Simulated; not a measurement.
Here is a calculation.

The input input.yaml:

```yaml
crystal:
  lattice:
    - [-1.8907567861, 1.8907567861, 5.4349555715]
    - [1.8907567861, -1.8907567861, 5.4349555715]
    - [1.8907567861, 1.8907567861, -5.4349555715]
  atoms:
    - { symbol: Eu, position: [0.0, 0.0, 0.0], spin: 7.0 }
    - { symbol: Co, position: [0.25, 0.75, 0.5], spin: 2.0 }
    - { symbol: Co, position: [0.75, 0.25, 0.5], spin: 2.0 }
    - { symbol: P, position: [0.35210118, 0.35210118, 0.0] }
    - { symbol: P, position: [0.64789882, 0.64789882, 0.0] }
hamiltonian:
  xc: pbe
  pseudopotentials: { kind: paw }
magnetization:
  spin_polarized: true
kpoints:
  mp_grid: { grid: [10, 10, 10] }
  band_path:
    path:
      - [[0.0, 0.0, 0.0], [0.0, 0.0, 0.5], [-0.0605130919, 0.0605130919, 0.5], [-0.2802565459, 0.2802565459, 0.2802565459], [0.0, 0.0, 0.0], [0.5, 0.5, -0.5], [0.2802565459, 0.7197434541, -0.2802565459], [0.0, 0.5, 0.0], [0.25, 0.25, 0.25], [0.5, 0.5, -0.0605130919], [0.5, 0.5, -0.5]]
      - [[0.0, 0.0, 0.5], [0.25, 0.25, 0.25]]
    npoints: 14
scf:
  occupations: { method: fermi_dirac, width: 0.05 }
  n_extra_bands: 12
output:
  forces: true
  stress: true
  eigenvalues: true
  fatbands: false
```

Potentials or basis: built-in PAW.

Launch:

```console
$ dft run input.yaml --threads 2 --pin off --max-ram 5632MiB --backend cpu --events-out ev --progress --plain --runs-dir out
```

**Question.** What does it give for the absolute moment?

**Answer.** 7.98 μB per cell.

**Question.** Estimate the band gap on the k mesh.

**Answer.** None (metal or under the smearing width).

Levels at the corners of the path, in eV from the Fermi level:
Spin up:
```tsv
point	band 32	band 33	band 34	band 35	band 36	band 37	band 38	band 39
Γ	-0.40	-0.35	-0.35	-0.29	2.22	2.22	3.33	3.71
X	-0.38	-0.38	-0.37	-0.35	-0.35	0.00	3.50	4.47
Y	-0.39	-0.37	-0.36	-0.35	-0.26	0.01	3.56	4.53
S	-0.38	-0.35	0.21	0.23	1.72	1.79	1.85	3.05
Γ	-0.40	-0.35	-0.35	-0.29	2.22	2.22	3.33	3.71
Z	-0.39	-0.15	-0.15	0.45	0.59	2.10	2.10	3.12
S1	-0.38	-0.35	0.21	0.23	1.72	1.79	1.85	3.05
N	-0.35	-0.35	0.18	0.32	1.05	1.64	2.84	3.00
P	-0.40	-0.38	-0.35	-0.35	-0.35	-0.02	3.98	4.65
Y1	-0.39	-0.37	-0.36	-0.35	-0.26	0.01	3.56	4.53
Z	-0.39	-0.15	-0.15	0.45	0.59	2.10	2.10	3.12
X	-0.38	-0.38	-0.37	-0.35	-0.35	0.00	3.50	4.47
P	-0.40	-0.38	-0.35	-0.35	-0.35	-0.02	3.98	4.65
```
Spin down:
```tsv
point	band 24	band 25	band 26	band 27	band 28	band 29	band 30	band 31
Γ	-1.02	-0.71	-0.71	0.19	0.51	2.15	2.15	3.42
X	-1.49	-1.13	-1.13	-1.05	-0.93	0.41	0.43	3.96
Y	-1.55	-1.14	-1.01	-1.00	-0.85	0.43	0.47	3.93
S	-1.68	-1.60	-0.72	0.23	0.69	1.85	1.89	2.25
Γ	-1.02	-0.71	-0.71	0.19	0.51	2.15	2.15	3.42
Z	-0.54	-0.49	-0.49	0.19	0.44	1.42	2.47	2.47
S1	-1.68	-1.60	-0.72	0.23	0.69	1.85	1.89	2.25
N	-1.89	-1.36	-1.22	0.70	0.84	0.92	1.72	3.41
P	-1.27	-1.27	-1.13	-1.13	-0.93	0.42	0.42	4.00
Y1	-1.55	-1.14	-1.01	-1.00	-0.85	0.43	0.47	3.93
Z	-0.54	-0.49	-0.49	0.19	0.44	1.42	2.47	2.47
X	-1.49	-1.13	-1.13	-1.05	-0.93	0.41	0.43	3.96
P	-1.27	-1.27	-1.13	-1.13	-0.93	0.42	0.42	4.00
```

Caveat: spin-orbit coupling is left out, which moves the levels of the heavy elements; without U or exact exchange the f levels are misplaced, which can close gaps and shift moments and volumes. The state reached can hang on the start; a lower one may exist.

Run time: the PBE band structure behind this (5 atoms in its input) took 30 s on 2 threads of Intel Xeon 6975P-C (Granite Rapids), with a peak memory of 0.98 GiB. The host was shared with other jobs. The program was a development build.
